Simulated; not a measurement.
FePt3 (space group Pm-3m) relaxed with several functionals (plane waves to 420 eV, scalar-relativistic PAW, no spin-orbit coupling, symmetry kept). The database cell has 14.42 Å³/atom; its temperature or method isn't stated, so the comparison with it is no error of the functional. Collinear spin.

| functional | conventional cell | V (Å³/atom) | against the database cell (%) | gap on mesh (eV) | largest moment (μB) |
| --- | --- | --- | --- | --- | --- |
| PBE | a = 3.912 Å, b = 3.912 Å, c = 3.912 Å, α = 90.00°, β = 90.00°, γ = 90.00° | 14.97 | 3.8 | 0.00 | 3.32 |
| PBEsol | a = 3.859 Å, b = 3.859 Å, c = 3.859 Å, α = 90.00°, β = 90.00°, γ = 90.00° | 14.37 | -0.4 | 0.00 | 3.25 |
| PBE+D3(BJ) | a = 3.872 Å, b = 3.872 Å, c = 3.872 Å, α = 90.00°, β = 90.00°, γ = 90.00° | 14.51 | 0.6 | 0.00 | 3.28 |

Only parallel moments were tried here.

Time and hardware: 3 of the runs behind this (inputs of 4 atoms) took 48 s to 2.1 min of wall time each, on 1 to 2 threads of AMD EPYC 9R45 (Zen 5) or Intel Xeon Platinum 8259CL (Skylake/Cascade Lake). The hosts were shared, and the program was a development build.
